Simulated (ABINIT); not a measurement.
GaP, 4 atoms in the cell. The typed cell holds 4 atoms: a = 3.860 Å, b = 3.845 Å, c = 6.267 Å, α = 90.87°, β = 88.06°, γ = 119.44°. The cell comes from a database or a generator and needn't be the stable form of this composition. The cell isn't the ideal one: cell strained at random at fixed volume.

| Item | Value |
| --- | --- |
| Program | ABINIT 10.8.3 (patched build) |
| Task | one-shot levels of the hybrid PBE0 |
| Functional | LDA-Teter |
| Potentials or basis | HGH LDA |
| Cutoff | 653 eV |
| k mesh | 5 × 5 × 2 |
| Occupations | fixed |
| Spin | no spin polarisation |
| Bands in the sums | 16 |
| One-shot functional | PBE0 |

Potentials or basis: HGH LDA.

Run with:

```sh
$ abinit run.abi > log 2>&1
```

Hardware: 1 thread of Arm Neoverse V2, with other jobs on the host.

Problem. Estimate the wall time of this run.

Solution. Wall time 110 s on 1 thread of Arm Neoverse V2 (shared host), peak memory 0.54 GiB. Counts: scf iterations 11, k points 26, bands 20, plane waves 3080.
